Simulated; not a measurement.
**How Eu answers to pressure**

```cif
data_structure
_symmetry_space_group_name_H-M 'Cmcm'
_symmetry_Int_Tables_number 63
_cell_length_a 3.9941
_cell_length_b 6.9594
_cell_length_c 6.3407
_cell_angle_alpha 90.000
_cell_angle_beta 90.000
_cell_angle_gamma 90.000
_cell_volume 176.25
loop_
_atom_site_label
_atom_site_type_symbol
_atom_site_symmetry_multiplicity
_atom_site_Wyckoff_symbol
_atom_site_fract_x
_atom_site_fract_y
_atom_site_fract_z
_atom_site_occupancy
Eu1 Eu 4 c 0.00000 0.16313 0.25000 1
```

The runs use the primitive cell with vectors (1.997, -3.480, 0.000), (1.997, 3.480, 0.000), (0.000, 0.000, 6.341) Å, to which the k mesh refers.

Structure from Materials Project entry mp-21462 (possibly hypothetical), not relaxed further.

Semilocal functionals without a Hubbard term describe localised f shells poorly; where the shell is localised, the real material differs.

The magnetic state is the one reached from the start moments; no search over orders was made, so it needn't be the ground state.

Spin–orbit coupling is left out, though it moves levels of the heavy atoms by tenths of an eV or more.

The calculation used DFT, r2SCAN, all-electron LAPW, scalar-relativistic.

The runs use a Γ-centred 12×12×7 k mesh, Fermi–Dirac smearing of 0.05 eV, basis error target 0.5 meV/atom, spin-polarised from start moments Eu1 7, Eu2 7 μB.

The cell is scaled evenly with fractional coordinates held.

```tsv
V/V(cell)	P (GPa)	cell moment (μB)
0.9405	0.65	16.307
0.9800	0.00	16.346
1.0000	-0.29	16.358
1.0200	-0.56	16.364
```

From the rows at 0.9800 and 1.0200, what is the bulk modulus at the cell's volume?

B = −ΔP/Δln V = −[(-0.56) − (0.00)]/0.04001 = 14.0 GPa.

How does the moment scale with volume?

dln M/dln V = ln(16.364/16.346)/0.04001 = 0.03: the moment hardly moves, as with a saturated or integer moment.

Predict the row at V/V(cell) = 1.0600. How far is a linear estimate of P off?

P = -1.02 GPa, moment 16.356 μB. The linear estimate P(cell) − B ln(V/V(cell)) = -1.11 GPa misses by 0.09 GPa, since the modulus falls on expansion.

Timing: 5 timed runs behind this (inputs of 2 atoms) took 3.1 to 3.6 min of wall time each (median 3.3 min), on one thread (processor not recorded). Launch command: `dft run input.yaml --threads 1 --pin off --max-ram 3072MiB --backend cpu --events-out ev --progress --plain --runs-dir out`. The program was a development build.
